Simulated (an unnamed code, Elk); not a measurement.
# TiRh (P4/mmm): two all-electron programs compared

```
CELL_PARAMETERS angstrom
2.98800 0.00000 0.00000
0.00000 2.98800 0.00000
0.00000 0.00000 3.35000
ATOMIC_POSITIONS crystal
Ti 0.50000 0.50000 0.50000
Rh 0.00000 0.00000 0.00000
```

Cell and positions are as listed in the database, not relaxed. Both programs use PBEsol, scalar-relativistic bands, a 10×10×8 mesh for the density and a 16×16×16 mesh for the levels. Elk 11.2.3 with local patches: APW+lo, RKmax 7.5, extra and conduction local orbitals on the fine mesh. The unnamed code: LAPW with a basis error target of 1 meV/atom.

**Question.** How do the interband spectra along x compare, as means of ε₂ over windows of 3 eV (independent particles; Gaussian lines of σ = 0.15 eV in the unnamed code, Lorentzian lines of half width 0.11 eV in Elk)?

**Answer.** 

| window (eV) | Elk | unnamed code | unnamed code/Elk |
| --- | --- | --- | --- |
| 3 to 6 | 14.28 | 14.64 | 1.03 |
| 6 to 9 | 2.60 | 2.42 | 0.93 |
| 9 to 12 | 1.86 | 1.83 | 0.98 |
| 12 to 15 | 1.75 | 1.75 | 1.00 |
| 15 to 18 | 1.69 | 1.70 | 1.00 |
| 18 to 21 | 1.64 | 1.66 | 1.02 |
| 21 to 24 | 0.83 | 0.83 | 0.99 |
| 24 to 27 | 0.64 | 0.64 | 0.99 |

Lorentzian tails move some weight between windows, most of all next to a gap or a strong peak.

**Question.** And the Drude plasma energy along x?

**Answer.** Elk's sum at the mesh points (smearing 0.11 eV) gives 5.07 eV, the unnamed code's at the mesh points (smearing 0.027 eV) 4.58 eV, and a sum over the unnamed code's slopes with each state quadratic over its cell 5.40 eV. Sums at mesh points hang on mesh and smearing, so their spread is mostly sampling and not basis.

Limits of these numbers: large density of states at the Fermi level, a magnetic or distorted state may lie lower; these sums move with the mesh, by several per cent and more for small sheets.

Wall times with 2 atoms in the input: PBEsol band structure in the unnamed code, 2.5 min on one thread of Intel Xeon Platinum 8488C (Sapphire Rapids). The times give a sense of scale. The hosts were shared, so the times are rough. The unnamed code was a development build.
